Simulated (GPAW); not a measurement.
BaS:

```xyz
2
Lattice="0.0000 3.1938 3.1938 3.1938 0.0000 3.1938 3.1938 3.1938 0.0000" Properties=species:S:1:pos:R:3 pbc="T T T"
Ba    0.0000    0.0000    0.0000
S     3.1938    3.1938    3.1938
```

* Program: GPAW 26.7.0
* Task: relaxation of cell and atoms
* Functional: PBEsol
* Dispersion: D3(BJ)
* Potentials or basis: PAW data sets generated in the run's folder for this functional
* Cutoff: 600 eV
* Basis: pw
* k mesh: 7 × 7 × 7
* Occupations: fermi-dirac, width 0.05 eV
* Spin: no spin polarisation

At the start: pressure -2.3 GPa; volume 32.58 Å³/atom.

Q: How do energy, volume and symmetry change on relaxing?

A: Over 4 steps the energy falls by 12.2 meV/atom and the volume is 30.94 Å³/atom (-5.0 %); space group Fm-3m (No. 225, to 0.05 Å).

Step by step:
| step | energy change (eV) | largest force (eV/Å) | pressure (GPa) | volume (Å³) |
| --- | --- | --- | --- | --- |
| 1 | 0.0000 | 0.0000 | -2.32 | 65.15 |
| 2 | -0.0085 | 0.0000 | -1.91 | 64.50 |
| 3 | -0.0242 | 0.0000 | 0.15 | 61.69 |
| 4 | -0.0243 | 0.0000 | -0.01 | 61.88 |

Final structure:
```
Ba S
1.0
     0.00000    3.13932    3.13932
     3.13932    0.00000    3.13932
     3.13932    3.13932    0.00000
Ba S
1 1
Direct
  0.00000 0.00000 0.00000
  0.50000 0.50000 0.50000
```

Caveat: the real-space grid changes only in steps as the cell moves.

The PBEsol+D3(BJ) cell relaxation behind this (2 atoms in its input) took 60 s of wall time on one thread of Arm Neoverse V1. The host was shared, so the time is rough.
